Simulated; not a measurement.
TiOs:

```
Os Ti
1.0
     3.08000    0.00000    0.00000
     0.00000    3.08000    0.00000
     0.00000    0.00000    3.08000
Os Ti
1 1
Direct
  0.00000 0.00000 0.00000
  0.50000 0.50000 0.50000
```

Base run:

```yaml
Program: an electronic-structure code
Functional: r2SCAN0
Potentials_or_basis: built-in PAW
Cutoff: 500 eV
Density_cutoff: 2000 eV
k_mesh: 5 × 5 × 5
Occupations: fermi-dirac, width 0.05 eV
Spin: no spin polarisation
```

Its results: band gap on the k mesh 1.32 eV, direct.

Question: The run is repeated on the same cell with these changes: functional from r2SCAN0 to HSE06; cutoff from 500 eV to 420 eV; density cutoff from 2000 eV to 1680 eV. What comes out?

Answer: Band gap on the k mesh 0.49 eV, direct.

Caveats: odd divisions of the mesh miss points on the zone boundary, where band edges often lie, so the gap on the mesh can be too wide; spin-orbit coupling is left out, which moves the levels of the heavy elements; the density of states is complete only up to the lowest level of the last band computed.

A k mesh can miss the band edges.

Not every run made on this cell is shown here.

Timing: of two timed runs behind this (inputs of 2 atoms), the shorter needed 13 s of wall time and the longer 17 s, on 2 threads of Arm Neoverse V1. Launch command: `dft run input.yaml --threads 2 --pin off --max-ram 5632MiB --backend cpu --events-out ev --progress --plain --runs-dir out`. The hosts were shared, and the program was a development build.
